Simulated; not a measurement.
**Cr2O3: a scan of SCF settings**

Cr2O3 is taken as a measured crystal structure (space group R-3c), 10 atoms in the cell. Sizeable forces remain on the atoms, so the positions aren't those of the computed minimum. The computed pressure is over 10 GPa in size, so the cell is far from the computed equilibrium volume (the chosen U may not suit it). Source: COD entry 9016609; the sample's temperature and pressure aren't taken into account, and it need not be the stable phase.

```xyz
10
Lattice="2.4755 1.4292 4.5219 -2.4755 1.4292 4.5219 0.0000 -2.8585 4.5219" Properties=species:S:1:pos:R:3 pbc="T T T"
Cr    0.0000    0.0000    4.7162
Cr    0.0000    0.0000    2.0666
Cr    0.0000    0.0000    8.8494
Cr    0.0000    0.0000   11.4990
O    -0.9649    1.4292    7.9133
O    -0.7553   -1.5503    7.9133
O     1.7202    0.1211    7.9133
O     0.9649   -1.4292    5.6523
O     0.7553    1.5503    5.6523
O    -1.7202   -0.1211    5.6523
```

Site labels below count the atoms in this order, from 1.

Computed with DFT, PBE+U, PAW, plane waves, scalar-relativistic.

```
Hubbard term (Dudarev form) : U − J = 4 eV on Cr d, on Löwdin-orthonormalised all-electron atomic orbitals
Plane-wave cutoff           : 420 eV
k-point mesh                : 4×4×4 (Γ-centred)
Occupations                 : Fermi–Dirac smearing, 0.02 eV
Valence electrons           : 92
Spin                        : collinear, starting moments Cr1 3.00, Cr2 3.00, Cr3 3.00, Cr4 3.00 μB
```

Site moments are integrals over atomic spheres and don't add up to the total.

The starting density is a sum of atomic densities. β is the mixing step of the charge; the magnetisation has a step of its own, which the program sets unless it is named.

A static U favours moments and orbital order; the result depends on U and need not be the measured state. Only one magnetic start was run, with no search, so the state need not be the lowest.

Launched as:
```sh
dft run input.yaml --threads 2 --pin off --max-ram 5120MiB --backend cpu --events-out ev --progress --plain --runs-dir out
```

Machine: 2 threads of Intel(R) Xeon(R) Platinum 8488C (Sapphire Rapids), on a shared host.

One run per row. The search for lower states is off throughout, and rows that name a mixer don't switch to direct minimisation unless they say so. “A, then B” is a new run with the settings A changed by B. Counts include iterations that the program adds to test a close or to solve more bands, and some failed runs stop two short of their limit.

| settings | iteration limit | outcome | wall time (s) | result against the default run |
| --- | --- | --- | --- | --- |
| default SCF settings | default | converged in 10 iterations | 6.8 | reference |
| Broyden, β 0.5, preconditioner LDOS | 100 | converged in 14 iterations | 7.9 | the same free energy |
| cold smearing, width 2.0 eV | 100 | converged in 11 iterations | 6.3 | free energy shifted by +259 meV/atom, zero-width estimate shifted by +71.9 meV/atom, so these numbers say nothing of the material, forces change by up to 0.417 eV/Å, pressure 4.6 GPa against 13.8, moments Cr1 2.43, Cr2 2.43, Cr3 2.43, Cr4 2.43, O5 -0.22, O6 -0.22, O7 -0.22, O8 -0.22, O9 -0.22, O10 -0.22 μB against Cr1 2.48, Cr2 2.48, Cr3 2.48, Cr4 2.48 |
| Broyden, β 0.3, history 4, no preconditioner | 100 | converged in 15 iterations | 7.2 | the same free energy |
| tetrahedron occupations | 100 | converged in 10 iterations | 6.3 | free energy unchanged, zero-width estimate unchanged |
| Broyden, β 0.4, magnetisation mixing 0.4 | 100 | converged in 13 iterations | 6.4 | the same free energy |
| unknown smearing fermi | default | input refused | 0.02 | YAML parse error: error: line 28 column 26: unknown occupation method `fermi` (expected fermi_dirac ∣ gaussian ∣ methfessel_paxton ∣ cold ∣ fixed ∣ tetrahedron ∣ [...] |
| MSR1 mixing, preconditioner LDOS | 100 | converged in 11 iterations | 5.4 | the same free energy |
| linear mixing, β 0.2, no preconditioner | 100 | converged in 59 iterations | 15 | the same free energy |
| iteration limit 5 | 5 | not converged after 5 iterations | 2.9 | cut off early |
| iteration limit 5, then iteration limit raised to 200 | 200 | converged in 10 iterations | 4.9 | the same free energy |
| Broyden, β 0.4, magnetisation mixing 2.0 | 100 | converged in 18 iterations | 8.3 | the same free energy |

With the default settings (MSR1 mixing, preconditioner Resta) the run converges, ferromagnetic, site moments Cr1 2.48, Cr2 2.48, Cr3 2.48, Cr4 2.48 μB, total 12.00 μB per cell, a gap of 2.63 eV on the k-mesh. At the default threshold and band count the same state takes 10 iterations at best (“default SCF settings”) and 59 at worst (“linear mixing, β 0.2, no preconditioner”). 2 of 12 runs gave no result.
